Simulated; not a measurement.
YOF (started from an entry of an open crystallographic database): a single-point calculation in a plane-wave code (HSE06). The cell was relaxed with r2SCAN and then strained, so it isn't that functional's minimum.

Input (YAML):
```yaml
crystal:
  lattice:
    - [1.8982953591, 1.0959813366, 6.3009801655]
    - [-1.8982953591, 1.0959813366, 6.3009801655]
    - [0.0, -2.1919626731, 6.3009801656]
  atoms:
    - { symbol: "Y", position: [0.241528772, 0.241528772, 0.241528772] }
    - { symbol: "Y", position: [0.758471228, 0.758471228, 0.758471228] }
    - { symbol: O, position: [0.1212626202, 0.1212626202, 0.1212626202] }
    - { symbol: O, position: [0.8787373798, 0.8787373798, 0.8787373798] }
    - { symbol: F, position: [0.369545931, 0.369545931, 0.369545931] }
    - { symbol: F, position: [0.630454069, 0.630454069, 0.630454069] }
kpoints:
  mp_grid: { grid: [4, 4, 4] }
  band_path:
    path:
      - [0.0, 0.0, 0.0]
      - [0.5, 0.5, 0.5]
      - [0.8131636615, 0.1868363385, 0.5]
      - [0.5, -0.1868363385, 0.1868363385]
      - [0.5, 0.0, 0.0]
      - [0.3434181693, -0.3434181693, 0.0]
      - [0.6565818307, 0.0, 0.3434181693]
      - [0.5, 0.0, 0.5]
      - [0.5, -0.1681527047, 0.1681527047]
      - [-0.041667, 0.286458, -0.375]
      - [-0.010417, 0.328125, -0.34375]
    npoints: 1
hamiltonian:
  xc: hse06
scf:
  occupations: { method: fixed }
  n_extra_bands: 5
output:
  forces: true
  stress: true
  eigenvalues: true
```

Run as `dft run input.yaml --threads 4 --pin off --max-ram 4608MiB --backend cpu --events-out ev --progress --plain --runs-dir out`.

Problem. It ran on 4 threads of Intel(R) Xeon(R) Processor @ 2.70GHz, on a shared host, load about 0.9 per core. About how long did it take, and how much host memory at the peak?

Solution. About 110 s, with a peak of 1.5 GiB.

The output, standing remarks left out:
```
Functional definition: HSE06
Crystal: 6 atoms, lattice volume = 78.655 Å³
Basis set: ecut = 420 eV, 1533 PW (Γ), FFT grids on a1−a3, a2−a3, a3
Bands: 29, of which v1, the nominal top of the filled ones, is band 24 counted from 1 (23 counted from 0)
Symmetry: 12 space group operations
Space group: R-3m (ITA 166)
k-points: 13 of 64
Exchange kernel: α = 0.2500, screened, ω = 0.2079 Å⁻¹, Wigner–Seitz truncation, v(0) = 1031.0323 eV·Å³, q-mesh 4×4×4
hybrid outer 1: dexx = +2.564e-2 eV, tail = 2.95e-5 eV
hybrid outer 2: dexx = +7.371e-7 eV, tail = 1.31e-8 eV, Δε = 2.31e-3 eV, ΔF = 7.90e-3 eV/Å
Free energy (F): -10466.340297 eV
Fermi energy:    7.027750 eV
--- Forces (eV/Å), atoms counted from 1 ---
  atom   1  Y       0.00000      0.00000    -0.15252
  atom   2  Y       0.00000      0.00000      0.15252
  atom   3  O       0.00000      0.00000      0.02842
  atom   4  O       0.00000      0.00000    -0.02842
  atom   5  F       0.00000      0.00000      0.01104
  atom   6  F       0.00000      0.00000    -0.01104
--- Stress (GPa, compression-positive) ---
       -0.454789       0.000000       0.000000
        0.000000      -0.454789       0.000000
        0.000000       0.000000      -0.313042
  P = ⅓ Tr σ = -0.4075 GPa (-4.075 kbar)
--- Band table (eV; the first three rows and the last of 13) ---
  k-point 0: bands = […, 5.2923, 5.5140, 5.5140, 6.1101, 6.1101, 7.0013, 14.3642, 15.1918, 15.1918, 15.8550, …]
  k-point 1: bands = […, 4.9760, 5.4198, 5.6988, 6.1799, 6.4424, 6.8746, 14.7472, 15.3944, 15.4093, 15.8597, …]
  k-point 2: bands = […, 5.2049, 5.4145, 5.7668, 6.3960, 6.8150, 6.8225, 14.5537, 15.2424, 15.7195, 16.3255, …]
  k-point 12: bands = […, 5.0741, 5.5929, 5.5929, 5.9685, 5.9685, 6.6533, 15.0403, 15.1941, 15.1941, 16.0106, …]
```

The rows of the band table are 0: (0, 0, 0) = Γ, 1: (0, 0, 1/4), 2: (0, 0, -1/2) = L, 12: (-1/2, -1/2, -1/2) = T.

Levels at the listed points, from bands.tsv (eV from the Fermi energy, bands near the gap, counted from 0):
```tsv
# k_distance	band_19	band_20	band_21	band_22	band_23	band_24	band_25	band_26	band_27
# fermi_ev = 7.027750
# [0, 0, 0] at k_distance = 0.000000
# [0.5, 0.5, 0.5] at k_distance = 0.498588
# [0.8131636615, 0.1868363385, 0.5] at k_distance = 1.535131
# [0.5, -0.1868363385, 0.1868363385] at k_distance = 1.887062
# [0.5, 0, 0] at k_distance = 2.505473
# [0.3434181693, -0.3434181693, 0] at k_distance = 3.098321
# [0.6565818307, 0, 0.3434181693] at k_distance = 3.435704
# [0.5, 0, 0.5] at k_distance = 3.953975
# [0.5, -0.1681527047, 0.1681527047] at k_distance = 4.527780
# [-0.041667, 0.286458, -0.375] at k_distance = 6.444545
# [-0.010417, 0.328125, -0.34375] at k_distance = 6.484484
# levels_relative_to = fermi_ev
0.000	-1.514	-1.514	-0.918	-0.918	-0.026	7.336	8.164	8.164	8.827
0.499	-1.435	-1.435	-1.059	-1.059	-0.374	8.013	8.166	8.166	8.983
1.535	-1.383	-1.332	-0.592	-0.524	0.128	6.800	8.559	8.845	9.387
1.887	-1.383	-1.332	-0.592	-0.524	0.128	6.800	8.559	8.845	9.387
2.505	-1.613	-1.261	-0.632	-0.213	-0.205	7.526	8.215	8.692	9.298
3.098	-1.384	-1.342	-0.567	-0.537	0.137	6.786	8.679	8.697	9.451
3.436	-1.384	-1.342	-0.567	-0.537	0.137	6.786	8.679	8.697	9.451
3.954	-1.598	-1.382	-0.447	-0.321	-0.190	7.314	8.556	8.767	9.230
4.528	-1.383	-1.346	-0.564	-0.536	0.141	6.785	8.613	8.770	9.376
6.445	-1.377	-1.354	-0.566	-0.529	0.142	6.786	8.662	8.713	9.413
6.484	-1.379	-1.349	-0.566	-0.535	0.141	6.784	8.671	8.704	9.438
```
In order the rows are Γ, T, H₂, H₀, L, S₀, S₂, F, (1/2, -0.168, 0.168), (-0.042, 0.286, -3/8), (-0.010, 0.328, -0.344).

The HSE06 gap is indirect, 6.642 eV (k = (-0.042, 0.286, -3/8) to k = (-0.010, 0.328, -0.344)), below the direct gap of 6.643 eV at k = (-0.010, 0.328, -0.344). Least and direct gap differ so little that the kind isn't settled. The mean stress, -0.4 GPa, is small, and the program warns that its thresholds are loose for a hybrid's stress. The largest force is 0.15 eV/Å.

Calculated for a static, non-magnetic cell.

The meshes of the hybrids are coarse, so their gaps aren't converged to the digits shown.
